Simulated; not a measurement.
NaSn2P3O12, one structure, two calculations

Cell: a computed structure from the Materials Project (it need not be an observed phase), atoms as given.

Space group R-3c:H (No. 167); a = 8.7552, c = 22.5506 Å, γ = 120.00°.

| site | Wyckoff | site symmetry | x | y | z |
| --- | --- | --- | --- | --- | --- |
| Na | 6b | -3. | 0.0000 | 0.0000 | 0.0000 |
| Sn | 12c | 3. | 0.0000 | 0.0000 | 0.6458 |
| P | 18e | .2 | 0.0405 | 0.3738 | 0.9167 |
| O13 | 36f | 1 | 0.3551 | 0.5001 | 0.0811 |
| O25 | 36f | 1 | 0.9804 | 0.7929 | 0.8069 |

One atom of each set is listed; the run and its k-mesh use a cell of 36 atoms with edges of 9.06, 9.06, 9.06 Å.

First run. All values are calculated (DFT, PBE, plane waves and PAW, scalar-relativistic, 420 eV cutoff, Γ-centred 3×3×3 k-points, Fermi–Dirac smearing 0.02 eV), not measured.

```tsv
site	V_zz (10²¹ V/m²)	η
Na	-0.88	0.00
Sn	-0.29	0.00
P	0.80	0.06
O13	11.76	0.47
O25	12.86	0.21
```

Second run. The same atoms and settings, except that the gradients are read without the response of the frozen cores to their surroundings (frozen_core: stored), which the first run includes.

Problem. Given the first result, estimate the second.

Solution. 

| site | V_zz | η | change of V_zz |
| --- | --- | --- | --- |
| Na | -0.88 | 0.00 | 0.00 |
| Sn | -0.42 | 0.00 | -0.13 |
| P | 0.61 | 0.02 | -0.19 |
| O13 | 12.10 | 0.46 | +0.34 |
| O25 | 13.24 | 0.20 | +0.38 |

The largest change of V_zz is on O25, from 12.86 to 13.24. In per cent, |V_zz| changes by 0 on Na, -24 on P, +3 on O (all sites that start above 0.5).

Without spin–orbit coupling (the program notes it for Sn) the gradients can shift by some per cent, and by up to a factor of two, as the program warns.

Timing: of two timed runs behind this (inputs of 36 atoms), the shorter took 32 s of wall time and the longer 33 s, on one thread of Intel Xeon 6975P-C (Granite Rapids). Launch command: `dft run input.yaml --threads 1 --pin off --max-ram 2560MiB --backend cpu --events-out ev --progress --plain --runs-dir out`. The hosts were shared, so the times are rough. The program was a development build.
